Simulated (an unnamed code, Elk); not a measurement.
GdCu: Fourier components of the all-electron density

```xyz
2
Lattice="3.5020 0.0000 0.0000 0.0000 3.5020 0.0000 0.0000 0.0000 3.5020" Properties=species:S:1:pos:R:3 pbc="T T T"
Gd    1.7510    1.7510    1.7510
Cu    0.0000    0.0000    0.0000
```

Atom numbers follow the list: Gd1, Cu2.

The cell is COD entry 2310294, as deposited and not checked against the literature; nothing was relaxed.

Where the f shell is localised, expect the real compound to differ from this run without U.

Runs of this kind can end on a higher state of the open shell or of the magnetic order, so this needn't be the ground state of the method.

Spin–orbit coupling is left out, though it moves levels of the heavy atoms by tenths of an eV or more.

All numbers below come from DFT, PBE, all-electron APW+lo, Dirac cores, scalar-relativistic bands (Elk 11.2.3 with local patches).

The runs use a Γ-centred 9×9×9 k mesh, Fermi–Dirac smearing of 0.0816 eV, R·Kmax = 8 on the mean sphere radius, lmax = 10, spin-polarised from start moments Gd1 up, ending with a cell moment of 7.05 μB; the unnamed code's LAPW agrees with Elk's plain run of this crystal in finding no gap and within 0.2 μB a magnetic atom in the moment (where the two part, Elk's levels and gaps are left out).

|F| is in electrons for the cell listed above (2 atoms), for atoms at rest (no thermal factor, no anomalous dispersion); h k l refer to that cell's reciprocal vectors, one member of each set of equal d and |F|.

```
  h k l  count   d (Å)  sin θ/λ (1/Å)  F modulus (e)
  1 0 0      6  3.5020          0.143          31.01
 1 -1 0     12  2.4763          0.202              ?
  1 1 1      8  2.0219          0.247          28.02
  0 0 2      6  1.7510          0.286          66.89
  1 2 0     24  1.5661          0.319          25.77
 1 -2 1     24  1.4297          0.350              ?
 0 2 -2     12  1.2381          0.404          56.28
  0 3 0      6  1.1673          0.428          23.08
 1 -2 2     24  1.1673          0.428          23.11
  3 1 0     24  1.1074          0.451          52.57
 1 -3 1     24  1.0559          0.474          22.19
2 -2 -2      8  1.0109          0.495          49.53
 3 -2 0     24  0.9713          0.515              ?
3 -1 -2     48  0.9359          0.534          46.94
  0 4 0      6  0.8755          0.571          44.71
2 -2 -3     24  0.8494          0.589          20.15
 4 -1 0     24  0.8494          0.589          20.15
  1 1 4     36  0.8254          0.606          42.77
 1 3 -3     24  0.8034          0.622          19.58
  0 2 4     24  0.7831          0.639          41.05
```

**Question.** Fill in the row 1 -2 1.

**Answer.** |F| = 60.92 e.

**Question.** Fill in the row 3 -2 0.

**Answer.** |F| = 21.43 e.

**Question.** Fill in the row 1 -1 0.

**Answer.** |F| = 75.53 e.

**Question.** What is F(000)?

**Answer.** The number of electrons in the cell, 93.

Wall-clock with 2 atoms in the input: unnamed code, 31 s on one thread (processor not recorded); time covers all that its run computed. The unnamed code was a development build.
